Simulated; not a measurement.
**Property card for MgBr2**

The calculation used DFT r2SCAN, scalar-relativistic, plane waves, PAW.

Settings: cutoff 500 eV, Γ-centred mesh 6×6×4 on the computed 3-atom cell, Gaussian smearing of 0.02 eV; no spin polarisation.

The structure is relaxed at this level of theory with its symmetry kept.

The structure is trigonal, space group P-3m1 (No. 164). Conventional cell: a = 3.853 Å, b = 3.853 Å, c = 6.525 Å, α = 90.00°, β = 90.00°, γ = 120.00°. Mg (site symmetry -3m) is surrounded by 6 Br at 2.68 Å. Around Br (site symmetry 3m) lie 3 Mg at 2.68 Å.

| Quantity | Value |
| --- | --- |
| Volume per atom | 27.96 Å³ |
| Formation energy from the elements' standard states (Br, Hg as crystals; uncorrected) | -1.716 eV/atom |
| Generalised Kohn–Sham band gap | 5.26 eV, indirect from (-0.073, 0.036, 0.000) to Γ |
| Löwdin character of the top 1 eV of the valence band | Br 4p 99 % |
| Löwdin character of the lowest 1 eV of the conduction band | Mg 3s 57 %, Br 4p 16 %, Br 4s 11 %, unprojected 16 % |
| Electron masses at the edge by Cartesian direction of the standard setting (m_e; degenerate bands sorted by energy; no spin-orbit coupling) | x: 0.29; y: 0.29; z: 0.36 |
| Hole masses at the edge by Cartesian direction of the standard setting (m_e; degenerate bands sorted by energy; no spin-orbit coupling) | x: 4.5; y: over 30; z: 0.55 |
| Bader charges (e) | Mg (1 in the cell) 1.71, Br (2 in the cell) -0.86 |

Each cell of MgBr2 holds layers, and where no dispersion correction was added their binding is poorly described.

Cost: 8 runs of about 5.8 core-minutes in all, on Arm Neoverse N1 (shared hosts).